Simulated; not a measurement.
**BeO: response to strain**

BeO is deformed so: x and y strained by -4 %, z held. What stress and forces result, by LAPW, PAW and all-electron datasets made for the crystal?

Computed with an electronic-structure code (DFT LDA, scalar-relativistic, unless a step's input says otherwise).

**1. The starting structure**

It takes space group P6_3mc (No. 186, hexagonal). The conventional cell has a = 2.694 Å, b = 2.694 Å, c = 4.393 Å, α = 90.00°, β = 90.00°, γ = 120.00°. Be (site symmetry 3m) is surrounded by 4 O at 1.65 Å. Around O (site symmetry 3m) lie 4 Be at 1.65 Å.

Structure file:

```
CELL_PARAMETERS angstrom
2.69400 0.00000 0.00000
-1.34700 2.33307 0.00000
0.00000 0.00000 4.39300
ATOMIC_POSITIONS crystal
Be 0.33333 0.66667 0.50000
Be 0.66667 0.33333 0.00000
O 0.33333 0.66667 0.87500
O 0.66667 0.33333 0.37500
```

Atoms are numbered in the order of the input: Be1, Be2, O3, O4.

**2. After the deformation**

Space group P6_3mc before, P6_3mc after.

**3. LAPW, all electrons**

The input, input.yaml:

```yaml
crystal:
  lattice:
    - [2.58624, 0.0, 0.0]
    - [-1.29312, 2.2397495403, 0.0]
    - [0.0, 0.0, 4.393]
  atoms:
    - { symbol: Be, position: [0.3333333333, 0.6666666667, 0.5] }
    - { symbol: Be, position: [0.6666666667, 0.3333333333, 0.0] }
    - { symbol: O, position: [0.3333333333, 0.6666666667, 0.875] }
    - { symbol: O, position: [0.6666666667, 0.3333333333, 0.375] }
kpoints:
  mp_grid: { grid: [10, 10, 6] }
scf:
  occupations: { method: fermi_dirac, width: 0.01 }
hamiltonian:
  xc: lda
  pseudopotentials: { kind: all_electron, lapw: { basis_error: 0.001 } }
output:
  forces: true
  stress: true
  eigenvalues: true
```

Run with:

```console
dft run input.yaml --threads 1 --pin off --max-ram 4096MiB --backend cpu --events-out ev --progress --plain --runs-dir out
```

The log of the run (excerpt; [...] marks lines left out):

```text
LAPW: plane waves up to 10.867 Å⁻¹, error target 1.0e-3 eV per atom; small_component_spin mean_spin; Be in spheres of 0.726 Å, 4 of its electrons in bands, Dirac shells []; O in spheres of 0.865 Å, 8 of its electrons in bands, Dirac shells []
[...]
Pseudopotentials: kind: all_electron
Pseudopotential: Be, LAPW, valence charge 4, Koelling and Harmon's equation, gaussian nucleus
Pseudopotential: O, LAPW, valence charge 8, Koelling and Harmon's equation, gaussian nucleus
Functional definition: SPW92
[...]
Crystal: 4 atoms, lattice volume = 25.447 Å³
Basis set: ecut = 449.95167214769083 eV, 549 PW (Γ), exchange–correlation at level 2
Bands: 16, of which v1, the nominal top of the filled ones, is band 12 counted from 1 (11 counted from 0)
Symmetry: 12 space group operations
Space group: P63mc (ITA 186), of the structure as read, at distance tolerance 2.9e-5 Å
k-points: 56 of 600 (time reversal used)
[...]
SCF iter   1: F=—  HF=-4876.187546 eV  |F-HF|=—  |Δ(HF+E_count)|=         —  Δρ=1.39e-1  dr2=4.23e0  ethr=1.76e-2  ⟨swp⟩=2.0  Hψ=6870  notcnv=0
[...]
SCF iter   6: F=-4873.783834 eV  HF=-4873.783834 eV  |F-HF|=2.04e-8  |Δ(HF+E_count)|=   2.44e-6  Δρ=1.46e-5  dr2=2.99e-8  ethr=2.29e-8  ⟨swp⟩=2.4  Hψ=2516  notcnv=0
[...]
SCF converged after 6 iterations
Free energy (F): -4873.783834 eV
[...]
E sigma→0 (E₀):  -4873.783834 eV
Fermi energy:    11.120425 eV
[...]
--- Forces (eV/Å), atoms counted from 1 ---
  atom   1  Be     0.00000000    -0.00000000     0.14089471
  atom   2  Be    -0.00000000     0.00000000     0.14089471
  atom   3  O     -0.00000000    -0.00000000    -0.14085442
  atom   4  O     -0.00000000     0.00000000    -0.14085442
[...]
--- Stress (GPa, compression-positive) ---
       19.020869       0.000000      -0.000000
       -0.000000      19.020869       0.000000
       -0.000000      -0.000000      -2.713902
  P = ⅓ Tr σ = 11.7759 GPa (117.759 kbar)
--- Band table (eV; the first three rows and the last of 56) ---
  k-point 0: bands = ["-492.2912", "-492.2912", "-87.6595", "-87.6558", "-12.0682", "-10.1718", "0.0189", "6.0830", "6.0830", "6.7423", "7.0040", "7.0040", "15.2299", "19.5924", "21.7476", "21.9296"]
[...]
```

Run time: 19 s. Hardware: 1 thread of Arm Neoverse V2, shared host; peak memory 0.3 GiB.

In short: pressure 11.78 GPa; gap on the k mesh 8.23 eV; largest force 0.141 eV/Å.

**4. Frozen-core PAW**

Changes to input.yaml since step 3:

```diff
@@ -16,3 +16,3 @@
   xc: lda
-  pseudopotentials: { kind: all_electron, lapw: { basis_error: 0.001 } }
+  pseudopotentials: { kind: paw }
 output:
@@ -21 +21,6 @@
   eigenvalues: true
+  efg: { contact_densities: true }
+  write_density: true
+  write_potential: true
+  elf: true
+  volumetric_format: npy
```

Run with:

```console
dft run input.yaml --threads 1 --pin off --max-ram 4096MiB --backend cpu --events-out ev --progress --plain --runs-dir out
```

The log of the run (excerpt; [...] marks lines left out):

```text
[...]
Pseudopotentials: kind: paw
Pseudopotential: Be, paw, valence charge 2, recommended cutoff 420 eV (normal)
Pseudopotential: O, paw, valence charge 6, recommended cutoff 420 eV (normal)
[... 1 set-up line as earlier in the session ...]
[...]
Crystal: 4 atoms, lattice volume = 25.447 Å³
Basis set: ecut = 420 eV, 513 PW (Γ)
Bands: 12, of which v1, the nominal top of the filled ones, is band 8 counted from 1 (7 counted from 0)
[... 2 set-up lines as earlier in the session ...]
k-points: 56 of 600 (time reversal used)
[...]
SCF iter   1: F=—  HF=-1293.455925 eV  |F-HF|=—  |Δ(HF+E_count)|=         —  Δρ=1.65e-2  dr2=5.70e-2  ethr=1.77e-3  ⟨swp⟩=6.2  Hψ=4286  notcnv=0
[...]
SCF iter   6: F=-1293.436343 eV  HF=-1293.436343 eV  |F-HF|=6.50e-11  |Δ(HF+E_count)|=   3.28e-9  Δρ=9.62e-7  dr2=9.06e-11  ethr=5.91e-11  ⟨swp⟩=4.8  Hψ=3386  notcnv=0
[...]
SCF converged after 6 iterations
Free energy (F): -1293.436343 eV
[...]
E sigma→0 (E₀):  -1293.436343 eV
Fermi energy:    10.754446 eV
[...]
--- Forces (eV/Å), atoms counted from 1 ---
  atom   1  Be     0.00000000    -0.00000000     0.13783053
  atom   2  Be     0.00000000     0.00000000     0.13783053
  atom   3  O      0.00000000     0.00000000    -0.13783608
  atom   4  O     -0.00000000    -0.00000000    -0.13783608
[...]
--- Stress (GPa, compression-positive) ---
       18.927751       0.000000       0.000000
       -0.000000      18.927751       0.000000
        0.000000       0.000000      -2.760079
  P = ⅓ Tr σ = 11.6985 GPa (116.985 kbar)
--- Band table (eV; the first three rows and the last of 56) ---
  k-point 0: bands = ["-12.4357", "-10.5346", "-0.3421", "5.7218", "5.7218", "6.3781", "6.6403", "6.6403", "14.8617", "19.2343", "21.3959", "21.5761"]
[...]
```

Run time: 2.7 s. Hardware: 1 thread of Arm Neoverse V2, shared host; peak memory 0.29 GiB.

Read from it: pressure 11.70 GPa; gap on the k mesh 8.22 eV; largest force 0.138 eV/Å.

**5. All-electron PAW on datasets made for the crystal**

Changes to input.yaml since step 4:

```diff
@@ -16,3 +16,3 @@
   xc: lda
-  pseudopotentials: { kind: paw }
+  pseudopotentials: { kind: all_electron, datasets: crystal }
 output:
@@ -22,5 +22 @@
   efg: { contact_densities: true }
-  write_density: true
-  write_potential: true
-  elf: true
-  volumetric_format: npy
```

Run with:

```console
dft run input.yaml --threads 1 --pin off --max-ram 4096MiB --backend cpu --events-out ev --progress --plain --runs-dir out
```

The log of the run:

```text
hamiltonian.pseudopotentials.datasets: crystal makes datasets for this crystal and solves the spheres of its atoms anew in each pass: cutoff 560.0 eV, the density's 2800.0 eV; for an error of 0.50 meV an atom under PBE, 2.0 meV for the cell; an energy difference from a run of another recipe may be off by several times the error for the cell, under r2SCAN by more, where some 0.1 meV an atom stays at smaller errors; Be in spheres of 0.704 Å, 2 of its electrons in bands, 2 on its site; O in spheres of 0.884 Å, 6 of its electrons in bands; only band paths and densities of states list, in semicore columns, the levels of the semicore shells that are solved separately: 1s of Be
Engine: dft
[... 1 set-up line as earlier in the session ...]
Pseudopotential: Be, paw, valence charge 4, recommended cutoff 560 eV (normal), Koelling and Harmon's equation, gaussian nucleus
Pseudopotential: O, paw, valence charge 6, recommended cutoff 560 eV (normal), Koelling and Harmon's equation, gaussian nucleus
[... 1 set-up line as earlier in the session ...]
  exchange = slater_x
  correlation = pw_c
Crystal: 4 atoms, lattice volume = 25.447 Å³
Basis set: ecut = 560 eV, 749 PW (Γ)
Bands: 12, of which v1, the nominal top of the filled ones, is band 8 counted from 1 (7 counted from 0)
[... 2 set-up lines as earlier in the session ...]
k-points: 56 of 600 (time reversal used)
Non-local potential: Be, projectors of the file, l = 0: 1, l = 1: 1
Non-local potential: O, projectors of the file, l = 0: 1, l = 1: 2
PAW form: soft (Blöchl's): semilocal exchange-correlation on the pseudo side does not see the compensation charge
PAW one-centre angular grid: Be, 110 points (default); XC on its mesh's 1877 points in the sphere
PAW one-centre angular grid: O, 110 points (default); XC on its mesh's 1903 points in the sphere
Initial density: superposition of atomic densities (neutral atoms: chi_scale 0, normalization atom)
Initial wavefunctions: pseudopotential atomic-orbital guess
Functional: x = slater, c = lda
iter 1 solved again at ethr=4.25e-2 eV; its pass at ethr=1.00e-1 eV (dr2=6.80e0 eV) is discarded
SCF iter   1: F=—  HF=-4875.920843 eV  |F-HF|=—  |Δ(HF+E_count)|=         —  Δρ=1.77e-1  dr2=6.75e0  ethr=4.25e-2  ⟨swp⟩=2.0  Hψ=4172  notcnv=0
preconditioner: auto → none  [insulator: Δε(μ)=9.791 eV  Ē_g=20.320 eV  σ=0.010 eV  W_gap=1.00  n_scr=2 (ndim 8)  ℏωp=29.4 eV  f_vac=0.000  D(μ)=0.00/eV (n_scr^D=0)  ε∞_Penn≈3.1]
SCF iter   2: F=—  HF=-4874.012042 eV  |F-HF|=—  |Δ(HF+E_count)|=    1.91e0  Δρ=8.09e-2  dr2=7.41e-1  ethr=4.22e-2  ⟨swp⟩=3.2  Hψ=1890  notcnv=0  defer=1
SCF iter   3: F=—  HF=-4873.797660 eV  |F-HF|=—  |Δ(HF+E_count)|=   2.14e-1  Δρ=2.11e-2  dr2=7.99e-2  ethr=4.63e-3  ⟨swp⟩=3.2  Hψ=1796  notcnv=0  defer=4
iter 4 solved again at ethr=3.12e-5 eV; its pass at ethr=5.00e-4 eV (dr2=4.99e-3 eV) is discarded
SCF iter   4: F=—  HF=-4873.784948 eV  |F-HF|=—  |Δ(HF+E_count)|=   1.27e-2  Δρ=4.79e-3  dr2=4.98e-3  ethr=3.12e-5  ⟨swp⟩=3.3  Hψ=3250  notcnv=0  defer=32
SCF iter   5: F=—  HF=-4873.784309 eV  |F-HF|=—  |Δ(HF+E_count)|=   6.38e-4  Δρ=6.78e-4  dr2=9.94e-5  ethr=3.11e-5  ⟨swp⟩=2.5  Hψ=1375  notcnv=0  defer=19
SCF iter   6: F=—  HF=-4873.784890 eV  |F-HF|=—  |Δ(HF+E_count)|=   5.80e-4  Δρ=2.05e-4  dr2=2.28e-6  ethr=6.21e-7  ⟨swp⟩=3.6  Hψ=2109  notcnv=0  defer=20
SCF iter   7: F=-4873.784890 eV  HF=-4873.784890 eV  |F-HF|=4.94e-8  |Δ(HF+E_count)|=   4.46e-7  Δρ=4.10e-5  dr2=4.65e-8  ethr=1.42e-8  ⟨swp⟩=2.8  Hψ=1227  notcnv=0  defer=11
SCF 1 converged in 7 iterations: F = -4873.784891 eV  dr2 = 4.65e-8
  Residual-converged pass: ⟨swp⟩=4.1  Hψ=1988  notcnv=0  max |occ|·‖R‖ = 6.6e-6 eV (tolerance 6.7e-6 eV)  dr2=3.99e-8  dr2_onsite=3.27e-8  max |Δocc| = 0.0e0
SCF converged after 7 iterations
Free energy (F): -4873.784891 eV
Harris-Foulkes:  -4873.784891 eV  (|F-HF|=4.94e-8)
Internal energy: -4873.784891 eV  (E = F + TS)
E sigma→0 (E₀):  -4873.784891 eV
Past the cutoff: the bands carry plane waves up to 1.75 times it, of which those up to 1.5 times it add -0.000067 eV an atom, each by itself; the spheres take 0.000056 eV an atom off the energy for waves past 1.75 times it
By the cutoff:   a pressure is off by up to 0.009 GPa (1.2 times the spheres' own share and the shells' term, over an atom's volume, and 0.004 GPa: a bound that held against runs at twice the plane waves)
Past the cutoffs: a stress includes 0.0037 GPa for waves and charges beyond them, in addition to the slope of what the spheres take
In the spheres:  the bands' charges fall short by 2.5e-7 e at most (sound up to 1e-3), those of shells solved beside the bands by 4.1e-8 e (sound up to 5e-4)
Fermi energy:    11.120402 eV
--- Per-component energies (eV) ---
  The terms above E_closure are by the made datasets' own strengths, without shells solved beside the bands.
--- Forces (eV/Å), atoms counted from 1 ---
  atom   1  Be    -0.00000000    -0.00000000     0.14105588
  atom   2  Be    -0.00000000     0.00000000     0.14105588
  atom   3  O     -0.00000000    -0.00000000    -0.14105094
  atom   4  O      0.00000000     0.00000000    -0.14105094
  max |Σ_I F_I| component: 9.88e-6 eV/Å
--- Stress (GPa, compression-positive) ---
       19.020013       0.000000       0.000000
        0.000000      19.020013       0.000000
        0.000000       0.000000      -2.717600
  P = ⅓ Tr σ = 11.7741 GPa (117.741 kbar)
  It holds what live shells' own plane waves past their cutoff add
--- PAW observables at the nuclei: V_zz in 10²¹ V/m², potentials from the cell's mean, atoms counted from 1 ---
  atom   1  Be V_zz =    +0.089973   η = 0.0000   by run symmetry: allowed
            electrostatic potential = -243.327883 V   contact ρ = 232.534495 e/Å³
  atom   2  Be V_zz =    +0.089973   η = 0.0000   by run symmetry: allowed
            electrostatic potential = -243.327883 V   contact ρ = 232.534495 e/Å³
  atom   3  O  V_zz =    +1.208495   η = 0.0000   by run symmetry: allowed
            electrostatic potential = -621.136191 V   contact ρ = 2121.387174 e/Å³
  atom   4  O  V_zz =    +1.208495   η = 0.0000   by run symmetry: allowed
            electrostatic potential = -621.136191 V   contact ρ = 2121.387174 e/Å³
--- Band table (eV; the first three rows and the last of 56) ---
  k-point 0: bands = ["-12.0682", "-10.1718", "0.0189", "6.0830", "6.0830", "6.7423", "7.0039", "7.0039", "15.2299", "19.5923"]
  k-point 1: bands = ["-11.9702", "-10.3427", "0.4250", "6.1412", "6.1412", "6.1573", "6.9386", "6.9386", "15.6378", "19.3257"]
  k-point 2: bands = ["-11.6876", "-10.7639", "1.5281", "4.7485", "6.3028", "6.3028", "6.7630", "6.7630", "16.5802", "18.6225"]
  k-point 55: bands = ["-9.5138", "-9.5138", "1.7281", "1.7281", "2.6278", "2.6278", "5.3120", "5.3120", "18.1778", "18.1778"]
```

It took 11 s on 1 thread of Arm Neoverse V2, shared host; peak memory 0.53 GiB.

This run gives: pressure 11.77 GPa; gap on the k mesh 8.23 eV; largest force 0.141 eV/Å; Vzz Be1 0.09 (η = 0.00), O3 1.21 (η = 0.00) (10²¹ V/m²).

**6. Stress and forces compared**

Stress (GPa, compression positive):

| method | xx | yy | zz | yz | xz | xy |
| --- | --- | --- | --- | --- | --- | --- |
| LAPW | 19.02 | 19.02 | -2.71 | 0.00 | 0.00 | 0.00 |
| PAW | 18.93 | 18.93 | -2.76 | 0.00 | 0.00 | 0.00 |
| crystal datasets | 19.02 | 19.02 | -2.72 | 0.00 | 0.00 | 0.00 |

Forces (eV/Å):

| atom | LAPW x | LAPW y | LAPW z | PAW x | PAW y | PAW z | crystal datasets x | crystal datasets y | crystal datasets z |
| --- | --- | --- | --- | --- | --- | --- | --- | --- | --- |
| Be1 | 0.000 | 0.000 | 0.141 | 0.000 | 0.000 | 0.138 | 0.000 | 0.000 | 0.141 |
| Be2 | 0.000 | 0.000 | 0.141 | 0.000 | 0.000 | 0.138 | 0.000 | 0.000 | 0.141 |
| O3 | 0.000 | 0.000 | -0.141 | 0.000 | 0.000 | -0.138 | 0.000 | 0.000 | -0.141 |
| O4 | 0.000 | 0.000 | -0.141 | 0.000 | 0.000 | -0.138 | 0.000 | 0.000 | -0.141 |

| method | pressure (GPa) | gap on the k mesh (eV) | largest force (eV/Å) | Vzz Be1 (10²¹ V/m²) | Vzz O3 (10²¹ V/m²) | SCF cycles | time |
| --- | --- | --- | --- | --- | --- | --- | --- |
| LAPW | 11.78 | 8.23 | 0.141 | – | – | 6 | 19 s |
| PAW | 11.70 | 8.22 | 0.138 | – | – | 6 | 2.7 s |
| crystal datasets | 11.77 | 8.23 | 0.141 | 0.09 | 1.21 | 7 | 11 s |

**7. What came out**

```
                                 quantity                                              value
                                 pressure  LAPW 11.78, PAW 11.70, crystal datasets 11.77 GPa
largest shear or deviatoric stress (LAPW)                                          14.49 GPa
```

What this shows: The largest part of the stress beyond the pressure is 14.49 GPa in size, in the zz component; the atoms are carried along and not relaxed. No run of the undeformed cell stands beside it, so the pressure and stress hold what the given cell had before the change. PAW: stress within 0.09 GPa of LAPW, forces within 3 meV/Å. Crystal datasets: stress within 0.01 GPa of LAPW, forces within 1 meV/Å.
